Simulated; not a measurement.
**What a change of settings does to a run on KCl**

The cell is COD entry 1000050, as deposited and not checked against the literature; nothing was relaxed.

First run: DFT, r2SCAN, PAW with the program's default frozen-core files, scalar-relativistic.

Command: `dft run input.yaml --threads 1 --pin off --max-ram 2048MiB --backend cpu --events-out ev --progress --plain --runs-dir out` The run took 8.1 s on 1 thread of Arm Neoverse N1 (shared host).

```yaml
crystal:
  lattice:
    - [3.634, 0.0, 0.0]
    - [0.0, 3.634, 0.0]
    - [0.0, 0.0, 3.634]
  atoms:
    - { symbol: K, position: [0.0, 0.0, 0.0] }
    - { symbol: Cl, position: [0.5, 0.5, 0.5] }
kpoints:
  mp_grid: { grid: [7, 7, 7] }
  band_path:
    path:
      - [0.0, 0.0, 0.0]
      - [0.0, 0.5, 0.0]
      - [0.5, 0.5, 0.0]
      - [0.0, 0.0, 0.0]
      - [0.5, 0.5, 0.5]
      - [0.0, 0.5, 0.0]
      - [0.5, 0.5, 0.5]
      - [0.5, 0.5, 0.0]
    npoints: 5
scf:
  occupations: { method: fermi_dirac, width: 0.01 }
hamiltonian:
  xc: r2scan
  pseudopotentials: { kind: paw }
output:
  forces: true
  stress: true
  eigenvalues: true
  efg: { contact_densities: true }
```

Result: converged; pressure 3.32 GPa; gap on the k mesh 6.43 eV (the mesh can miss the band edges); 6 SCF iterations.

The input is then changed:

```diff
@@ -7,4 +7,5 @@
     - { symbol: K, position: [0.0, 0.0, 0.0] }
     - { symbol: Cl, position: [0.5, 0.5, 0.5] }
+  symmetry: { detect: false }
 kpoints:
   mp_grid: { grid: [7, 7, 7] }
@@ -23,5 +24,5 @@
   occupations: { method: fermi_dirac, width: 0.01 }
 hamiltonian:
-  xc: r2scan
+  xc: revpbe
   pseudopotentials: { kind: paw }
 output:
@@ -30,3 +31,4 @@
   eigenvalues: true
   efg: { contact_densities: true }
+accuracy: low
```

What does the second run give?

It converged; pressure 6.38 GPa; gap on the k mesh 5.88 eV (the mesh can miss the band edges); 6 SCF iterations.
